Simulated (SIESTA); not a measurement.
Set up this calculation in SIESTA 5.4.2, as the native input.

* Task: single point
* Functional: PBE
* Potentials or basis: PseudoDojo 0.4 standard (PBE files)
* Basis: DZP (energy shift 0.003 Ry; two zetas on semicore shells)
* Grid cutoff: 800 Ry
* Energy shift: 0.003 Ry
* k mesh: 9 × 9 × 9
* Occupations: fermi-dirac, width 0.05 eV
* Spin: no spin polarisation

Crystal: Mo2N.

```
Mo N
1.0
    -2.10000    2.10000    4.00000
     2.10000   -2.10000    4.00000
     2.10000    2.10000   -4.00000
Mo N
4 2
Direct
  0.74375 0.75614 0.01330
  0.49020 0.98658 0.49796
  0.02428 0.51316 0.51150
  0.26517 0.25246 0.00806
  0.73745 0.23827 0.47693
  0.00589 0.98825 0.99566
```

The cell isn't the ideal one: atoms moved at random, drawn with an rms of 0.05 Å.

The input as run:

Mo2N.fdf

```
SystemName                      Mo2N
SystemLabel                     Mo2N
NumberOfSpecies                 2
NumberOfAtoms                   6
%block ChemicalSpeciesLabel
  1  42 Mo
  2   7 N
%endblock ChemicalSpeciesLabel
%include structure.fdf

%block kgrid.MonkhorstPack
    9   0   0  0.0
    0   9   0  0.0
    0   0   9  0.0
%endblock kgrid.MonkhorstPack
XC.Functional                   GGA
XC.Authors                      PBE
PAO.BasisSize                   DZP
PAO.EnergyShift                 0.003 Ry
Mesh.Cutoff                     800 Ry
OccupationFunction              FD
ElectronicTemperature           0.05 eV
MaxSCFIterations                120
SCF.MustConverge                false
SCF.Mixer.Method                Pulay
SCF.Mixer.Weight                0.25
SCF.Mixer.History               8
SCF.DM.Tolerance                5.0e-05
SCF.H.Tolerance                 1.0e-03 eV
WriteForces                     true
Charge.Mulliken                 end
%block PAO.Basis
  Mo 5
  n=4 0 2
    3.234 0.000
  n=5 0 2
    8.986 0.000
  n=4 1 2
    3.729 0.000
  n=5 1 1
    8.986
  n=4 2 2
    6.762 0.000
%endblock PAO.Basis
```

structure.fdf

```
LatticeConstant                 1.0 Ang
%block LatticeVectors
    -2.1000000000     2.1000000000     4.0000000000
     2.1000000000    -2.1000000000     4.0000000000
     2.1000000000     2.1000000000    -4.0000000000
%endblock LatticeVectors
AtomicCoordinatesFormat         Fractional
%block AtomicCoordinatesAndAtomicSpecies
     0.7437510000     0.7561380000     0.0132980000  1  Mo
     0.4902000000     0.9865790000     0.4979610000  1  Mo
     0.0242820000     0.5131620000     0.5114990000  1  Mo
     0.2651660000     0.2524630000     0.0080640000  1  Mo
     0.7374520000     0.2382720000     0.4769300000  2  N
     0.0058930000    -0.0117480000    -0.0043420000  2  N
%endblock AtomicCoordinatesAndAtomicSpecies
```

Potentials or basis: PseudoDojo 0.4 standard (PBE files), DZP (energy shift 0.003 Ry; two zetas on semicore shells).

Launch:

```sh
$ siesta Mo2N.fdf > Mo2N.out 2>&1
```

It gave:

```json
{"Pressure": "18.2 GPa", "Largest force": "1.945 eV/Å", "Band gap on the k mesh": "none (metal or under the smearing width)"}
```

Caveat: the basis of atomic orbitals isn't converged, which shifts pressures, moduli and gaps.

It took 5.9 min on 1 thread of Arm Neoverse V1 (shared host), peak memory 0.58 GiB.
